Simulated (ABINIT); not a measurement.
# CSO (R3m) in ABINIT: further runs, part 2 of 2

ABINIT 10.8.3 (patched build). Earlier steps stand in the parts before.

### 3 Single point, LDA

Input file run.abi:

```
pp_dirpath "./"
pseudos "S.upf, O.upf, C.upf"

acell 8.1415803553 8.1415803553 8.1415803554
rprim
     0.7645612822     0.4414196621     0.4696751299
    -0.7645612822     0.4414196621     0.4696751299
     0.0000000000    -0.8828393242     0.4696751299
ntypat 3
znucl 16 8 6
natom 3
typat 1 2 3
xred
     0.5410040000     0.5410040000     0.5410040000
     0.9914930000     0.9914930000     0.9914930000
     0.7977030000     0.7977030000     0.7977030000

ecut 35.0

kptopt 1
ngkpt 5 5 5
nshiftk 1
shiftk 0.0 0.0 0.0

ixc 7

nband 12
occopt 3
tsmear 0.00183747

nstep 100
tolvrs 1.0e-10

iomode 3
prtwf 0
prteig 0
prtebands 0
enunit 1
prtden 1
prtvha 1
prtvclmb 1
prtpot 1
prtelf 1
```

Potentials or basis: PseudoDojo NC SR LDA v0.4.1 standard.

On the command line:

```sh
$ mpirun --bind-to none -np 4 abinit run.abi > log 2>&1
```

run.abo:

```text
.Version 10.8.3 of ABINIT
 Symmetries : space group R3 m (#160); Bravais hR (rhombohedral)
================================================================================
 Values of the parameters that define the memory need of the present run
     intxc =       0    ionmov =       0      iscf =       7    lmnmax =       6
     lnmax =       6     mgfft =      45  mpssoang =       3    mqgrid =    3001
     natom =       3  nloc_mem =       1    nspden =       1   nspinor =       1
    nsppol =       1      nsym =       6    n1xccc =    2501    ntypat =       3
    occopt =       3   xclevel =       1
       mpw =        5109          nfft =       91125          nkpt =          19
================================================================================
================================================================================

--------------------------------------------------------------------------------
------------- Echo of variables that govern the present computation ------------
--------------------------------------------------------------------------------
 -outvars: echo values of preprocessed input variables --------
            acell      8.1415803553E+00  8.1415803553E+00  8.1415803554E+00 Bohr
              amu      3.20660000E+01  1.59994000E+01  1.20110000E+01
             ecut      3.50000000E+01 Hartree
           enunit           1
              ixc           7
         kptrlatt        5    0    0      0    5    0      0    0    5
          kptrlen      4.07079018E+01
            natom           3
            nband          12
            ngfft          45      45      45
             nkpt          19
            nstep         100
             nsym           6
           ntypat           3
           occopt           3
        prtebands           0
           prteig           0
           prtelf           1
           prtpot           1
         prtvclmb           1
           prtvha           1
            prtwf           0
            rprim      7.6456128220E-01  4.4141966210E-01  4.6967512990E-01
                      -7.6456128220E-01  4.4141966210E-01  4.6967512990E-01
                       0.0000000000E+00 -8.8283932420E-01  4.6967512990E-01
          spgroup         160
           tolvrs      1.00000000E-10
           tsmear      1.83747000E-03 Hartree
            typat      1  2  3
           xangst     -7.6148800936E-17 -2.5274338369E-11  3.2841965557E+00
                       2.1826191592E-16 -4.6320474304E-11  6.0189164879E+00
                       5.7783386384E-16 -3.7267085873E-11  4.8425029114E+00
            xcart     -1.4390037859E-16 -4.7761577531E-11  6.2062320340E+00
                       4.1245524481E-16 -8.7533010456E-11  1.1374103737E+01
                       1.0919477489E-15 -7.0424585811E-11  9.1510042665E+00
             xred      5.4100400000E-01  5.4100400000E-01  5.4100400000E-01
                       9.9149300000E-01  9.9149300000E-01  9.9149300000E-01
                       7.9770300000E-01  7.9770300000E-01  7.9770300000E-01
            znucl       16.00000    8.00000    6.00000

================================================================================

 chkinp: Checking input parameters for consistency.

================================================================================
== DATASET  1 ==================================================================

--- !DatasetInfo
iteration_state: {dtset: 1, }
dimensions: {natom: 3, nkpt: 19, mband: 12, nsppol: 1, nspinor: 1, nspden: 1, mpw: 5109, }
cutoff_energies: {ecut:  35.0, pawecutdg:  -1.0, }
electrons: {nelect:   1.60000000E+01, charge:   0.00000000E+00, occopt:   3.00000000E+00, tsmear:   1.83747000E-03, }
meta: {optdriver: 0, ionmov: 0, optcell: 0, iscf: 7, paral_kgb: 0, }
...

 Exchange-correlation functional for the present dataset will be:
  LDA: Perdew-Wang 92 LSD fit to Ceperley-Alder data - ixc=7
[... 88 lines left out ...]
- [  0.00000000E+00,   4.83250312E-05,   1.52996612E-14, ]
- [  0.00000000E+00,   1.52996612E-14,   1.88277467E-04, ]
pressure_GPa:  -2.7943E+00
xred      :
- [  5.4100E-01,   5.4100E-01,   5.4100E-01,  S]
- [  9.9149E-01,   9.9149E-01,   9.9149E-01,  O]
- [  7.9770E-01,   7.9770E-01,   7.9770E-01,  C]
cartesian_forces: # hartree/bohr
- [  3.76858203E-19,   1.32248089E-14,   3.03590203E-03, ]
- [ -6.14237348E-20,  -1.14280611E-13,  -2.62335973E-02, ]
- [ -3.15434468E-19,   1.01055802E-13,   2.31976953E-02, ]
force_length_stats: {min:   3.03590203E-03, max:   2.62335973E-02, mean:   1.74890649E-02, }
...

 Integrated electronic density in atomic spheres:
 ------------------------------------------------
 Atom  Sphere_radius  Integrated_density
    1        2.00000          4.03880116
    2        2.00000          6.49675631
    3        2.00000          5.06511242
================================================================================

 ----iterations are completed or convergence reached----

 Mean square residual over all n,k,spin=   10.922E-10; max=  24.882E-08
 reduced coordinates (array xred) for    3 atoms
       0.541004000000      0.541004000000      0.541004000000
       0.991493000000      0.991493000000      0.991493000000
       0.797703000000      0.797703000000      0.797703000000
 rms dE/dt=  7.7603E-02; max dE/dt=  1.0032E-01; dE/dt below (all hartree)
    1      -0.011608109990     -0.011608109990     -0.011608109990
    2       0.100315464591      0.100315464591      0.100315464591
    3      -0.088704747151     -0.088704747151     -0.088704747151

 cartesian coordinates (angstrom) at end:
    1     -0.00000000000000    -0.00000000002527     3.28419655574003
    2      0.00000000000000    -0.00000000004632     6.01891648793788
    3      0.00000000000000    -0.00000000003727     4.84250291144518

 cartesian forces (hartree/bohr) at end:
    1      0.00000000000000     0.00000000000001     0.00303590203347
    2     -0.00000000000000    -0.00000000000011    -0.02623359733966
    3     -0.00000000000000     0.00000000000010     0.02319769530619
 frms,max,avg= 1.1716804E-02 2.6233597E-02   0.000E+00  0.000E+00 -2.273E-07 h/b

 cartesian forces (eV/Angstrom) at end:
    1      0.00000000000000     0.00000000000068     0.15611235932226
    2     -0.00000000000000    -0.00000000000588    -1.34898581346157
    3     -0.00000000000000     0.00000000000520     1.19287345413932
 frms,max,avg= 6.0250227E-01 1.3489858E+00   0.000E+00  0.000E+00 -1.169E-05 e/A
 length scales=  8.141580355300  8.141580355300  8.141580355400 bohr
              =  4.308338781837  4.308338781837  4.308338781890 angstroms
 Fermi (or HOMO) energy (eV) =  -0.40455   Average Vxc (eV)=  -7.30032
 Eigenvalues (   eV  ) for nkpt=  19  k points:
 kpt#   1, nband= 12, wtk=  0.00800, kpt=  0.0000  0.0000  0.0000 (reduced coord)
 -23.84509  -16.27094   -9.30670   -7.14423   -7.14423   -7.02602   -3.12188   -3.12188
   1.87289    1.87289    2.32831    5.51621
 prteigrs : prtvol=0 or 1, do not print more k-points.

--- !EnergyTerms
iteration_state     : {dtset: 1, }
comment             : Components of total free energy in Hartree
kinetic             :  1.87517024112321E+01
hartree             :  1.30098196502945E+01
xc                  : -9.22257014062664E+00
Ewald energy        : -1.59862173183375E+01
psp_core            :  6.00803309902380E-01
local_psp           : -3.93551931335340E+01
non_local_psp       : -1.34807084164128E+00
internal            : -3.35497260627105E+01
'-kT*entropy'       :  1.25327346604707E-15
total_energy        : -3.35497260627105E+01
total_energy_eV     : -9.12934554339271E+02
band_energy         : -5.70596351943647E+00
...

 Cartesian components of stress tensor (hartree/bohr^3)
  sigma(1 1)=  4.83250313E-05  sigma(3 2)=  1.52996612E-14
  sigma(2 2)=  4.83250312E-05  sigma(3 1)=  0.00000000E+00
  sigma(3 3)=  1.88277467E-04  sigma(2 1)=  0.00000000E+00

-Cartesian components of stress tensor (GPa)         [Pressure= -2.7943E+00 GPa]
- sigma(1 1)=  1.42177151E+00  sigma(3 2)=  4.50131574E-10
- sigma(2 2)=  1.42177150E+00  sigma(3 1)=  0.00000000E+00
- sigma(3 3)=  5.53931433E+00  sigma(2 1)=  0.00000000E+00

== END DATASET(S) ==============================================================
================================================================================

 -outvars: echo values of variables after computation  --------
            acell      8.1415803553E+00  8.1415803553E+00  8.1415803554E+00 Bohr
           etotal     -3.3549726063E+01
            fcart      3.7685820294E-19  1.3224808876E-14  3.0359020335E-03
                      -6.1423734779E-20 -1.1428061133E-13 -2.6233597340E-02
                      -3.1543446816E-19  1.0105580245E-13  2.3197695306E-02
            rprim      7.6456128220E-01  4.4141966210E-01  4.6967512990E-01
                      -7.6456128220E-01  4.4141966210E-01  4.6967512990E-01
                       0.0000000000E+00 -8.8283932420E-01  4.6967512990E-01
           strten      4.8325031263E-05  4.8325031188E-05  1.8827746706E-04
                       1.5299661233E-14  0.0000000000E+00  0.0000000000E+00
           xangst     -7.6148800936E-17 -2.5274338369E-11  3.2841965557E+00
                       2.1826191592E-16 -4.6320474304E-11  6.0189164879E+00
                       5.7783386384E-16 -3.7267085873E-11  4.8425029114E+00
             xred      5.4100400000E-01  5.4100400000E-01  5.4100400000E-01
                       9.9149300000E-01  9.9149300000E-01  9.9149300000E-01
                       7.9770300000E-01  7.9770300000E-01  7.9770300000E-01
 Calculation completed.
```

Results:

| Quantity | Value |
| --- | --- |
| Free energy | -912.9346 eV |
| Largest force | 1.349 eV/Å |
| Band gap on the k mesh | 4.82 eV, indirect (least direct gap 4.96 eV) |
| Valence electrons inside the program's atomic spheres | S 4.04; O 6.50; C 5.07 |

Forces on the atoms (eV/Å):
```
S    0.000  0.000  0.156
O    0.000  0.000 -1.349
C    0.000  0.000  1.193
```

Caveat: the cutoff is too short for stress, so the log's stress isn't used; an odd mesh through Γ misses points on the zone boundary, where band edges often lie; forces of over 1 eV/Å show positions far from the minimum, so gaps and moduli don't describe the material at rest.
